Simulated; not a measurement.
Input and command of a calculation (plane waves; scalar-relativistic PAW potentials unless the input names others):

```yaml
crystal:
  lattice:
    - [3.3587459595, -2.0447647601, 0.0]
    - [3.3587459595, 2.0447647601, 0.0]
    - [0.0, 0.0, 8.5105650908]
  atoms:
    - { symbol: Br, position: [0.8448790818, 0.1551209182, 0.1195808575] }
    - { symbol: Br, position: [0.6551209182, 0.3448790818, 0.6195808575] }
    - { symbol: Br, position: [0.1551209182, 0.8448790818, 0.8804191425] }
    - { symbol: Br, position: [0.3448790818, 0.6551209182, 0.3804191425] }
basis:
  ecutwfc: 420
kpoints:
  mp_grid: { grid: [8, 8, 4] }
hamiltonian:
  xc: pbe
  dispersion: d3bj
scf:
  occupations: { method: fermi_dirac, width: 1.0 }
  max_iter: 80
output:
  forces: true
  eigenvalues: true
  stress: true
```

```bash
dft run input.yaml --threads 1 --pin off --max-ram 2560MiB --backend cpu --events-out ev --progress --plain --runs-dir out
```

Abridged log:
```
Basis set: ecut = 420 eV, 2297 PW (Γ), exchange–correlation on 54×54×120 points (8 copies of the dense FFT grid, shifted against one another)
Bands: 33, of which v1, the nominal top of the filled ones, is band 14 counted from 1 (13 counted from 0)
Symmetry: 8 space group operations
k-points: 63 of 256
SCF iter   1: F=—  HF=-11136.476586 eV  |F-HF|=—  |Δ(HF+E_count)|=         —  Δρ=1.96e-2  dr2=3.00e-1  ethr=1.77e-3  ⟨swp⟩=5.9  Hψ=9889  notcnv=0
SCF iter   2: F=—  HF=-11136.406227 eV  |F-HF|=—  |Δ(HF+E_count)|=   7.04e-2  Δρ=1.05e-2  dr2=9.61e-2  ethr=1.07e-3  ⟨swp⟩=1.0  Hψ=2583  notcnv=0
SCF iter   3: F=—  HF=-11136.372853 eV  |F-HF|=—  |Δ(HF+E_count)|=   3.34e-2  Δρ=1.19e-3  dr2=1.77e-3  ethr=3.43e-4  ⟨swp⟩=2.0  Hψ=3085  notcnv=0
SCF iter   4: F=—  HF=-11136.373082 eV  |F-HF|=—  |Δ(HF+E_count)|=   2.29e-4  Δρ=4.15e-4  dr2=3.47e-4  ethr=6.33e-6  ⟨swp⟩=2.7  Hψ=3437  notcnv=0
SCF iter   5: F=—  HF=-11136.373087 eV  |F-HF|=—  |Δ(HF+E_count)|=   4.74e-6  Δρ=1.27e-4  dr2=2.43e-5  ethr=1.24e-6  ⟨swp⟩=2.0  Hψ=3015  notcnv=0
SCF iter   6: F=—  HF=-11136.373094 eV  |F-HF|=—  |Δ(HF+E_count)|=   7.05e-6  Δρ=1.99e-5  dr2=4.32e-7  ethr=8.68e-8  ⟨swp⟩=2.3  Hψ=3280  notcnv=0
SCF iter   7: F=-11136.373095 eV  HF=-11136.373095 eV  |F-HF|=1.59e-8  |Δ(HF+E_count)|=   8.32e-7  Δρ=4.10e-6  dr2=1.86e-8  ethr=3.57e-10  ⟨swp⟩=9.1  Hψ=11178  notcnv=0
SCF 1 converged in 7 iterations: F = -11136.373095 eV  dr2 = 1.86e-8
SCF converged after 7 iterations
Free energy (F): -11136.373095 eV
Harris-Foulkes:  -11136.373095 eV  (|F-HF|=1.59e-8)
Internal energy: -11129.942568 eV  (E = F + TS)
E sigma→0 (E₀):  -11133.157831 eV
Entropy (-TS):   -6.430527 eV (-1607.632 meV/atom)
Fermi energy:    4.322364 eV
  E_disp       = -0.997133  (pairwise vdW)
--- Forces (eV/Å), atoms counted from 1 ---
  atom   1  Br     0.00000000     1.12872441     1.40266937
  atom   2  Br     0.00000000    -1.12872441     1.40266937
  atom   3  Br     0.00000000    -1.12872441    -1.40266937
  atom   4  Br     0.00000000     1.12872441    -1.40266937
--- Stress (GPa, compression-positive) ---
        0.254513       0.000000       0.000000
        0.000000       7.986110       0.000000
        0.000000       0.000000      15.061551
  P = ⅓ Tr σ = 7.7674 GPa (77.674 kbar)
```

Task: What is wrong with this input?

Result: The fault is a smearing of electronvolts (scf.occupations: {"method": "gaussian", "width": 0.02} → {"method": "fermi_dirac", "width": 1.0}, the first being the value of the sound run). Setting it back cures it. The run converged all the same, with an energy at zero smearing 93.11 meV/atom above the reference's, pressure 7.77 GPa, largest force 1.800 eV/Å, gap on the mesh 1.41 eV, so convergence alone doesn't show that an input is right. A reference run on usual settings, whose relaxation ended at this geometry, converged, and the end of its own relaxation has pressure 0.82 GPa, largest force 0.002 eV/Å, gap on the mesh 1.29 eV (its cell was held, or driven to that pressure on purpose).

It took 8.6 s on 1 thread of Arm Neoverse V2 (shared host), peak memory 0.43 GiB.